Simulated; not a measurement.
**TiMo: the effect of functional**

TiMo:

```xyz
2
Lattice="1.5720 -2.3285 0.0000 1.5720 2.3285 0.0000 0.0000 0.0000 4.1933" Properties=species:S:1:pos:R:3 pbc="T T T"
Mo    0.0000    0.0000    0.0000
Ti    1.5720    0.0000    2.0966
```

The cell comes from a database or a generator and needn't be the stable form of this composition.

The cell isn't the ideal one: volume scaled by 0.96.

Alike in all runs:

* Program: an electronic-structure code
* Task: single point
* Potentials or basis: built-in PAW
* k mesh: 10 × 10 × 6
* Occupations: fermi-dirac, width 0.05 eV
* Spin: no spin polarisation

Q: One run gave: pressure 0.6 GPa. Which functional did it use?
A. PBEsol
B. LDA
C. r2SCAN

A: A.

```csv
functional,cutoff,pressure (GPa)
LDA,420 eV (not typed: the program's choice for these potentials),-4.6
PBEsol,420 eV (not typed: the program's choice for these potentials),0.6
r2SCAN,500 eV (not typed: the program's choice for these potentials),5.8
```

Caveats: the PAW data sets come from PBE, with cores solved anew for the run's functional, which leaves a small shift of forces and pressure.

Runs at the PBE level aren't shown here.

Wall time of the runs with 2 atoms in the input: PBEsol single point, 4.3 s; LDA single point, 4.4 s; r2SCAN single point, 8.3 s. They ran on one thread of Intel Xeon at 2.3 GHz. The times give a sense of scale, and aren't a controlled comparison. The hosts were shared, and the program was a development build.
